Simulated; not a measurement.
CdTe (P6_3mc) under strain

CdTe (P6_3mc) from a database structure, relaxed with r2SCAN in a PAW code. The symmetry is P6_3mc (No. 186, hexagonal); conventional cell a = 4.634 Å, c = 7.596 Å, 35.32 Å³ an atom. Cd is surrounded by 4 Te at 2.84 Å; Te is surrounded by 4 Cd at 2.84 Å.

The axes x, y and z are those of this cell:
```xyz
4
Lattice="4.6341 0.0000 0.0000 -2.3170 4.0132 0.0000 0.0000 0.0000 7.5963" Properties=species:S:1:pos:R:3 pbc="T T T"
Cd    0.0000    2.6755    0.0020
Cd    2.3170    1.3377    3.8002
Te    0.0000    2.6755    2.8466
Te    2.3170    1.3377    6.6447
```

Unstrained: PBE gives a direct gap of 0.696 eV at Γ. r2SCAN gives a direct gap of 1.208 eV at Γ. HSE06 gives a direct gap of 1.548 eV at Γ. Meshes: PBE 6×6×4, r2SCAN 6×6×4, HSE06 6×6×2. Strains are changes of length per length. After each strain the atoms were relaxed again with r2SCAN within the symmetry that the strain leaves, so tilts or polar shifts that break it weren't tested; points keep the names that they have in the unstrained zone. Calculated for a static, non-magnetic cell.

Changes of the least gap in eV (an overlap counts as a negative gap):

| strain | volume change (%) | space group | PBE | r2SCAN | HSE06 | energy rise, r2SCAN (meV/atom) |
| --- | --- | --- | --- | --- | --- | --- |
| epitaxial +3.89 % in the xy plane, free normal strain -2.95 % | +4.7 | P6_3mc | -0.214 | -0.239 | -0.251 | 22.9 |
| uniaxial +2.07 % along x | +2.1 | Cmc2_1 | -0.080 | -0.085 | -0.090 | 2.9 |
| biaxial +1.23 % in x and y, z held | +2.5 | P6_3mc | -0.054 | -0.057 | -0.063 | 3.2 |
| isotropic +2.92 % on every length | +9.0 | P6_3mc | -0.257 | -0.282 | -0.299 | 31.1 |

Epitaxial +3.89 % in the xy plane, free normal strain -2.95 %. PBE: the gap goes from 0.696 to 0.482 eV (-0.214 eV); least and direct gap lie within 0.04 eV, so its kind isn't settled. HSE06: the gap goes from 1.548 to 1.297 eV (-0.251 eV); with r2SCAN the top three valence levels at Γ, grouped 2+1 from the top over 65 meV, become 1+2 over 176 meV. Stress change with r2SCAN, compression positive: xx -2.50, yy -2.50, zz +0.06 GPa.

Uniaxial +2.07 % along x, other directions held. HSE06: the gap goes from 1.548 to 1.458 eV (-0.090 eV); with r2SCAN the top three valence levels at Γ, grouped 2+1 from the top over 65 meV, become 1+1+1 over 70 meV. Stress change with r2SCAN, compression positive: xx -1.18, yy -0.65, zz -0.52 GPa.

Biaxial +1.23 % in x and y, z held. HSE06: the gap goes from 1.548 to 1.485 eV (-0.063 eV); with r2SCAN the top three valence levels at Γ, grouped 2+1 from the top over 65 meV, become 2+1 over 6 meV. Stress change with r2SCAN, compression positive: xx -1.07, yy -1.07, zz -0.60 GPa.

Isotropic +2.92 % on every length. HSE06: the gap goes from 1.548 to 1.249 eV (-0.299 eV); with r2SCAN the top three valence levels at Γ, grouped 2+1 from the top over 65 meV, become 2+1 over 51 meV. Stress change with r2SCAN, compression positive: xx -2.80, yy -2.80, zz -2.87 GPa. For HSE06, dE_g/d ln V = -3.5 eV over this step.

No spin-orbit coupling is included; it can move band edges with weight on the heavy atoms by tenths of an eV.

The meshes of the hybrids are coarse, so their gaps aren't converged to the digits shown.

The splittings at Γ are without spin-orbit coupling, which regroups them where it is of like size or larger.

Wall times with 4 atoms in the input: PBE single point (5 runs), 4.5 to 7.8 s each; r2SCAN single point (5 runs), 8 to 14 s each; HSE06 single point (5 runs), 1.7 to 2.5 min each. They ran on 4 threads of Arm Neoverse V1. Launch command: `dft run input.yaml --threads 4 --pin off --max-ram 4608MiB --backend cpu --events-out ev --progress --plain --runs-dir out`. The times give a sense of scale, and aren't a controlled comparison. The hosts were shared, so the times are rough. The program was a development build.
